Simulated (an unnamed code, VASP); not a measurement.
**CuCl in VASP and in the unnamed code**

The input INCAR:

```
SYSTEM = CuCl
PREC = Accurate
ENCUT = 520
EDIFF = 1E-6
ISMEAR = 0
SIGMA = 0.03
LREAL = .False.
LASPH = .True.
NELM = 100
ALGO = Normal
ISIF = 2
LWAVE = .False.
LCHARG = .False.
GGA = PS
NBANDS = 16
```

Contents of KPOINTS:

```
Automatic mesh
0
Gamma
  12 12 12
  0 0 0
```

The input POSCAR:

```
CuCl
1.0
    0.0000000000      2.5558980000      2.5558980000
    2.5558980000      0.0000000000      2.5558980000
    2.5558980000      2.5558980000      0.0000000000
Cu Cl
1 1
Direct
   -0.0366798675     -0.0366798675      0.0366798675
    0.5000000000      0.5000000000      0.5000000000
```

Input for the unnamed code:

```yaml
crystal:
  lattice:
    - [0.0, 2.555898, 2.555898]
    - [2.555898, 0.0, 2.555898]
    - [2.555898, 2.555898, 0.0]
  atoms:
    - { symbol: Cu, position: [-0.0366798675, -0.0366798675, 0.0366798675] }
    - { symbol: Cl, position: [0.5, 0.5, 0.5] }
basis:
  ecutwfc: 420
kpoints:
  mp_grid: { grid: [12, 12, 12] }
hamiltonian:
  xc: pbesol
scf:
  occupations: { method: gaussian, width: 0.03 }
output:
  forces: true
  stress: true
  eigenvalues: true
```

Change from the starting cell: all Cu atoms moved +0.188 Å, as atom 1 towards its neighbour atom 2 (Cl) at 2.556 Å.

Alike in both runs: task single point; functional PBEsol; k mesh 12 × 12 × 12; occupations gaussian, width 0.03 eV; no spin polarisation.

```csv
,VASP,unnamed code
version,VASP 6.6.1,unnamed code
potentials or method,"VASP PAW PBE potentials, release 64 (Cu, Cl)","scalar-relativistic, plane waves, PAW"
plane-wave cutoff (eV),520,420
valence electrons in the cell,18,26
```

|  | VASP | unnamed code | unnamed code less VASP |
| --- | --- | --- | --- |
| gap on the k mesh at the Fermi level (eV) | 0.26 | 0.27 | +0.007 |
| least direct gap on the mesh (eV) | 1.60 | 1.61 | +0.011 |
| pressure (GPa) | -3.4 | -3.4 | -0.06 |
| largest component of the traceless stress (GPa) | 1.24 | 1.22 | -0.022 |
| rms of the force components (eV/Å) | 0.011 | 0.007 | -0.0038 |

Atom by atom the forces differ by 0.004 eV/Å (rms over components). The functional is the same, so the differences come from potentials, cutoffs and numerics. The two sets of potentials don't hold the same shells in valence.

Caveats: the PAW data sets were made with another functional, which shifts forces and pressure a little (VASP). A k mesh can miss the band edges.
